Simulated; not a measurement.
Runs of the program on W. The structure is cubic, space group Im-3m (No. 229). Conventional cell: a = 3.165 Å, b = 3.165 Å, c = 3.165 Å, α = 90.00°, β = 90.00°, γ = 90.00°. Around W (site symmetry m-3m) lie 8 W at 2.74 Å.

```csv
task,level,cell,k mesh,cutoff (eV),smearing,empty bands summed for spectra up to,optics k mesh,broadening,gap on the mesh (eV),pressure (GPa),relaxed volume (Å³/atom)
optical spectrum,r2SCAN,as given,12 × 12 × 12,286,methfessel-paxton 0.1 eV,10 eV,15 × 15 × 15,0.1 eV,none,-,-
relaxation of cell and atoms,RPBE,relaxed,12 × 12 × 12,-,fermi-dirac 0.05 eV,-,-,-,-,0.0,16.36
single point,RPBE,as given,12 × 12 × 12,286,gaussian 0.05 eV,-,-,-,none,9.9,-
elastic constants,PBEsol,as given,9 × 9 × 9,310,fermi-dirac 0.05 eV,-,-,-,none,(b),-
relaxation of cell and atoms,revPBE,relaxed,12 × 12 × 12,-,fermi-dirac 0.05 eV,-,-,-,-,0.0,16.30
relaxation of cell and atoms,revPBE+D4,relaxed,12 × 12 × 12,-,fermi-dirac 0.05 eV,-,-,-,-,0.0,(a)
relaxation of cell and atoms,PBEsol,relaxed,12 × 12 × 12,-,fermi-dirac 0.05 eV,-,-,-,-,0.0,15.70
elastic constants,LDA,as given,9 × 9 × 9,310,fermi-dirac 0.05 eV,-,-,-,none,-9.0,-
```

Alike in all rows: potentials or basis all-electron LAPW, scalar-relativistic; no spin polarisation; basis error allowed 0.001 eV/atom.

Task: Estimate the missing entries.

Result: (a) 15.79; (b) -3.3.

Caveats: the k mesh is thin for a metal, which can move the energy by tens of meV per atom (some runs); a metal's response needs a denser mesh (some runs); the cell is more than 3 GPa from zero pressure, which shifts response properties (some runs); elastic constants of metals need much finer meshes, so these are rough (some runs); local fields and the highest empty bands are left out, which lowers the real part by some percent in wide-gap crystals (some runs); spectra need much finer meshes, so this one isn't converged (some runs); independent-particle spectra lack excitons (some runs).

A k mesh can miss the band edges, and the runs leave out spin-orbit coupling on W.

A gap of «none» marks a metal or a gap under the smearing width.

Runs at the PBE level aren't shown here.

Timing: 8 timed runs behind this took 9.4 to 53 s of wall time each (median 32 s), on one thread of Arm Neoverse V1 or Intel Xeon Platinum 8488C (Sapphire Rapids). Of these: RPBE single point, 9.4 s; revPBE+D4 cell relaxation, 21 s; RPBE cell relaxation, 27 s; revPBE cell relaxation, 34 s; PBEsol elastic-constant run, 47 s; LDA elastic-constant run, 53 s. Launch command: `dft run input.yaml --threads 1 --pin off --max-ram 3072MiB --backend cpu --events-out ev --progress --plain --runs-dir out`. This isn't a like-for-like benchmark. The hosts were shared, so the times are rough. The program was a development build.
